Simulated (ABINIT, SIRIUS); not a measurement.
Given: the input of a run of SIRIUS 7.12.0 on NbB2. Atoms were shifted at random by some hundredths of an Å from the given cell, which wasn't relaxed again for these runs. 

File sirius.json:

```json
{
  "control": {
    "processing_unit": "cpu",
    "verbosity": 2,
    "num_bands_to_print": 17,
    "print_forces": true,
    "print_stress": true
  },
  "parameters": {
    "electronic_structure_method": "pseudopotential",
    "xc_functionals": ["XC_GGA_X_PBE_SOL", "XC_GGA_C_PBE_SOL"],
    "gk_cutoff": 9.1,
    "pw_cutoff": 18.2,
    "ngridk": [10, 10, 8],
    "shiftk": [0, 0, 0],
    "smearing": "fermi_dirac",
    "smearing_width": 0.0018374661,
    "num_bands": 17,
    "num_mag_dims": 0,
    "num_dft_iter": 100,
    "energy_tol": 1e-08,
    "density_tol": 1e-06
  },
  "iterative_solver": {
    "type": "davidson",
    "min_tolerance": 1e-10
  },
  "mixer": {
    "type": "anderson",
    "beta": 0.7,
    "max_history": 8
  },
  "settings": {
    "tol_ne": 1e-10,
    "pseudo_grid_cutoff": 6.5
  },
  "unit_cell": {
    "lattice_vectors": [
      [5.831694820595, 0.0, 0.0],
      [-2.915847410298, 5.050395861794, 0.0],
      [0.0, 0.0, 6.247434568013]
    ],
    "atom_coordinate_units": "lattice",
    "atom_types": ["Nb", "B"],
    "atom_files": {
      "B": "B.json",
      "Nb": "Nb.json"
    },
    "atoms": {
      "Nb": [
        [-0.001893, -0.005831, 0.010435]
      ],
      "B": [
        [0.660358, 0.330092, 0.494811],
        [0.340396, 0.655526, 0.518055]
      ]
    }
  }
}
```

Potentials or basis: PseudoDojo 0.4.1 PBEsol standard (scalar relativistic).

The run is started by

```console
$ upf_to_json B.upf
$ upf_to_json Nb.upf
$ OMP_NUM_THREADS=1 sirius.scf --input=sirius.json --output=out.json --task=0
```

Translate it to ABINIT 10.8.3 (patched build). Potentials or basis there: PseudoDojo NC SR PBEsol v0.4.1 standard, cutoff 1116 eV.

As run (cutoffs and basis follow the program's own potentials, and thresholds, step limits or extra output files can differ):

run.abi

```
# Pseudopotentials
pp_dirpath "./"
pseudos "Nb.upf, B.upf"

# Structure
acell 5.8316948206 5.8316948206 6.247434568
rprim
     1.0000000000     0.0000000000     0.0000000000
    -0.5000000000     0.8660254038     0.0000000000
     0.0000000000     0.0000000000     1.0000000000
ntypat 2
znucl 41 5
natom 3
typat 1 2 2
xred
    -0.0018930000    -0.0058310000     0.0104350000
     0.6603580000     0.3300920000     0.4948110000
     0.3403960000     0.6555260000     0.5180550000
chkprim 0
chksymtnons 0
tolsym 1.0e-6

# Plane-wave basis
ecut 1115.666836 eV

# k points
kptopt 1
ngkpt 10 10 8
nshiftk 1
shiftk 0.0 0.0 0.0

# Exchange and correlation
ixc -116133

# Bands and occupations
nband 14
occopt 3
tsmear 0.05 eV

# SCF cycle
nstep 100
tolvrs 1.0e-10

# Output
iomode 3
prtwf 0
prtden 0
prteig 0
prtebands 0
enunit 1
```

Potentials or basis: PseudoDojo NC SR PBEsol v0.4.1 standard.

The run is started by

```console
$ abinit run.abi > log 2>&1
```

Both were run:

|  | SIRIUS | ABINIT |
| --- | --- | --- |
| Pressure | 1.5 GPa | 1.5 GPa |
| Largest force | 0.942 eV/Å | 0.942 eV/Å |

Pressure is positive in compression.

Wall time of the runs with 3 atoms in the input: PBEsol single point in ABINIT, 6.1 min on one thread of Arm Neoverse V2. The hosts were shared with other jobs, which can slow a run.
